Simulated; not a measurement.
A sound run on RbGdS2 (R-3m), volume scaled by 1.12, no spin polarisation (DFT, PBE, PAW with the program's default frozen-core files, scalar-relativistic):

```yaml
crystal:
  lattice:
    - [2.1341150759, 1.2321319136, 7.9272076621]
    - [-2.1341150759, 1.2321319136, 7.9272076621]
    - [0.0, -2.4642638271, 7.9272076621]
  atoms:
    - { symbol: Rb, position: [0.0, 0.0, 0.0] }
    - { symbol: Gd, position: [0.5, 0.5, 0.5] }
    - { symbol: S, position: [0.232, 0.232, 0.232] }
    - { symbol: S, position: [0.768, 0.768, 0.768] }
kpoints:
  mp_grid: { grid: [8, 8, 8] }
scf:
  occupations: { method: fermi_dirac, width: 0.1 }
hamiltonian:
  xc: pbe
  pseudopotentials: { kind: paw }
output:
  forces: true
  stress: true
  eigenvalues: true
```

It converged in 15 iterations. The run has no spin polarisation. Pressure -3.89 GPa.

The input is then changed, output keys apart:

```diff
+  max_iter: 80
+basis:
+  ecutwfc: "520 ev"
```

Problem. How does the run end?

Solution. The program refused the input. The fault put in on purpose is a cutoff in the wrong unit; the log may name another complaint first.
```
Error: YAML parse error: error: line 24 column 12: unknown unit factor `ev` — a unit is read by its exact case: `eV` is a unit here, `ev` is not
  --> <input>:24:12
   |
22 |   eigenvalues: true
23 | basis:
24 |   ecutwfc: "520 ev"
   |            ^ unknown unit factor `ev` — a unit is read by its exact case: `eV` is a unit here, `ev` is not
```
